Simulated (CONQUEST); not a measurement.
The system is GaAs.

```
As Ga
1.0
     3.99777    0.00000    0.00000
     0.00000    3.99777    0.00000
     0.00000    0.00000    5.65370
As Ga
2 2
Direct
  0.00000 0.50000 0.25000
  0.50000 0.00000 0.75000
  0.00000 0.00000 0.00000
  0.50000 0.50000 0.50000
```

```yaml
Program: CONQUEST 1.3
Task: single point
Functional: PBE
Potentials_or_basis: PseudoDojo NC PBE, SZP, grid cutoff 120 Ha
k_mesh: 7 × 7 × 5
Occupations: fermi-dirac, width 0.05 eV
Spin: no spin polarisation
```

On this cell: pressure 6.8 GPa; largest force zero by symmetry; band gap on the k mesh 0.89 eV.

The same run follows on a disturbed copy (atoms moved at random, drawn with an rms of 0.05 Å):

```
As Ga
1.0
     3.99777    0.00000    0.00000
     0.00000    3.99777    0.00000
     0.00000    0.00000    5.65370
As Ga
2 2
Direct
  0.00826 0.50906 0.24884
  0.50826 0.00906 0.74884
  0.48894 0.50016 0.50949
  0.98894 0.00016 0.00949
```

Q: What does the disturbed cell give?

A: The energy moves by +28.8 meV/atom; pressure 7.2 GPa; largest force 1.083 eV/Å; band gap on the k mesh 0.53 eV.

Forces on the atoms (eV/Å):
```
As  -0.731 -0.479  0.620
As  -0.731 -0.479  0.620
Ga   0.739  0.486 -0.625
Ga   0.739  0.486 -0.625
```

Caveats: the atomic basis is small; the box holds several primitive cells, so bands are folded and the points are those of the box's own zone; an odd mesh through Γ misses points on the zone boundary, where band edges often lie; the basis of atomic orbitals isn't converged, which shifts pressures, moduli and gaps; the run breaks the cell's symmetry a little (some runs).

Of two timed runs behind this (PBE single point), the shorter needed 47 s of wall time and the longer 51 s, on one thread of Intel Xeon Platinum 8375C (Ice Lake). Launch command: `Conquest`. The hosts were shared with other jobs, which can slow a run.
